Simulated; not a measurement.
Calculated ⁴⁹Ti NMR of the central transition for KTi2P3O12

Cell: a computed structure from the Materials Project (it need not be an observed phase), taken as it stands.

Space group R-3c:H (No. 167); a = 8.4944, c = 23.3576 Å, γ = 120.00°.

```
site  Wyckoff  site symmetry       x       y       z
   K       6b            -3.  0.0000  0.0000  0.0000
  Ti      12c             3.  0.0000  0.0000  0.8505
   P      18e             .2  0.3333  0.9485  0.4167
 O13      36f              1  0.1548  0.9466  0.6975
 O25      36f              1  0.6363  0.5013  0.4317
```

One atom of each set is listed; the run and its k-mesh use a cell of 36 atoms with edges of 9.20, 9.20, 9.20 Å.

The numbers come from a DFT calculation (PBE, plane waves and PAW, scalar-relativistic, 420 eV cutoff, Γ-centred 3×3×3 k-points, Fermi–Dirac smearing 0.02 eV).

⁴⁹Ti has I = 7/2 and Q = 247.0 mb (Pyykkö 2018); at 23.5 T its Larmor frequency is ν₀ = 56.5 MHz. Only the quadrupole interaction is simulated: positions count from each site's isotropic chemical shift, and J coupling is left out, as are shift anisotropy and dipolar coupling, which fast spinning averages.

Simulated pattern of one Ti site (fast magic-angle spinning, Gaussian broadening 0.02 kHz):

```tsv
offset (kHz)	height
-0.5762	0
-0.5593	1
-0.5423	4
-0.5253	5
-0.5084	5
-0.4914	5
-0.4744	5
-0.4574	5
-0.4405	6
-0.4235	6
-0.4065	6
-0.3896	6
-0.3726	7
-0.3556	34
-0.3387	79
-0.3217	57
-0.3047	45
-0.2878	40
-0.2708	37
-0.2538	36
-0.2369	35
-0.2199	35
-0.2029	35
-0.1860	37
-0.1690	38
-0.1520	41
-0.1351	46
-0.1181	54
-0.1011	76
-0.0841	100
-0.0672	27
-0.0502	0
```

Q: Which |C_Q| and η does the pattern imply?

A: The pattern spans 0.475 kHz before broadening and its centre of gravity is at -0.222 kHz, which fixes P_Q; the places of the horns and steps fix η. That gives P_Q = 2.22 MHz, |C_Q| = 2.22 MHz and η = 0.00. The sign of C_Q can't be read from the pattern.

An axis of threefold or higher order runs through Ti, so V_zz lies along it and η is zero.

Run time: the run behind this (36 atoms in its input) needed 82 s of wall time on one thread of Arm Neoverse V1. Command: `dft run input.yaml --threads 1 --pin off --max-ram 2560MiB --backend cpu --events-out ev --progress --plain --runs-dir out`. The host was shared with other jobs. The program was a development build.
